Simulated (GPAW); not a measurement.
Runs of GPAW 26.7.0 on SnS2 (Berndtite-2T). The structure is trigonal, space group P-3m1 (No. 164). The conventional cell has a = 3.639 Å, b = 3.639 Å, c = 5.868 Å, α = 90.00°, β = 90.00°, γ = 120.00°. Sn (site symmetry -3m) is surrounded by 6 S at 2.56 Å. Around S (site symmetry 3m) lie 3 Sn at 2.56 Å. 

```csv
task,level,potentials or basis,spin,cell,k mesh,cutoff (eV),maxiter,optimizer,fmax,max steps,eigensolver,mesh quality,gap on the mesh (eV),pressure (GPa),relaxed volume (Å³/atom),largest force (eV/Å)
relaxation of cell and atoms,PBEsol+D3,"PAW data sets generated in the run's folder for this functional, pw",off,relaxed,6 × 6 × 3,600,150,LBFGS,0.05 eV/Å,100,-,not flagged,(b),0.2,21.89,0.03
band structure,OLYP,"PAW data sets generated in the run's folder for this functional, pw","SOC, no magnetisation",as given,6 × 6 × 3,600,150,-,-,-,davidson,not flagged,1.64,4.7,-,0.14
band structure,r4SCAN,"GPAW PAW data sets (gpaw-data 1.2.1), pw","SOC, no magnetisation",as given,6 × 6 × 3,600,150,-,-,-,-,not flagged,1.70,1.8,-,0.06
relaxation of cell and atoms,WC,"PAW data sets generated in the run's folder for this functional, pw",off,relaxed,6 × 6 × 3,600,150,BFGS,0.02 eV/Å,40,-,not flagged,1.46,0.0,23.49,-
single point,PBE0-1/3,"GPAW PAW data sets (gpaw-data 1.2.1), pw",off,as given,3 × 3 × 2,450,60,-,-,-,-,coarse,4.13,-,-,-
band structure,BLYP,"PAW data sets generated in the run's folder for this functional, pw","SOC, no magnetisation",as given,6 × 6 × 3,600,150,-,-,-,davidson,not flagged,1.41,8.3,-,(a)
relaxation of cell and atoms,mBEEF,"GPAW PAW data sets (gpaw-data 1.2.1), pw",off,relaxed,6 × 6 × 3,600,150,BFGS,0.05 eV/Å,40,-,not flagged,2.11,0.1,25.40,0.01
```

Alike in all rows: smearing fermi-dirac 0.05 eV.

Question: Estimate the missing entries.

Answer: (a) 0.45; (b) 1.24.

Caveats: some runs use coarse meshes; spin-orbit coupling is left out, which moves the levels of the heavy elements (some runs); an odd mesh through Γ misses points on the zone boundary, where band edges often lie (some runs); the real-space grid changes only in steps as the cell moves (some runs); spin-orbit coupling was added after a scalar SCF, so levels and gaps hold it while energy, forces, pressure and moments don't (some runs); this program's spin-orbit splittings come out too wide for heavy elements (some runs); this functional lacks dispersion, which binds the layers, so the pressure and a relaxed spacing across them are unreliable (some runs); the PAW data sets were made with another functional, which shifts forces and pressure a little (some runs).

A k mesh can miss the band edges, and rows without SOC leave out spin-orbit coupling on Sn.

Wall times with 3 atoms in the input: OLYP band structure, 69 s; PBEsol+D3 cell relaxation, 83 s; BLYP band structure, 91 s; WC cell relaxation, 4.2 min; r4SCAN band structure, 5.7 min; mBEEF cell relaxation, 12 min; PBE0-1/3 single point, 22 min. They ran on one thread of Arm Neoverse V1 or Intel Xeon Platinum 8488C (Sapphire Rapids). This isn't a like-for-like benchmark. The hosts were shared with other jobs, which can slow a run.
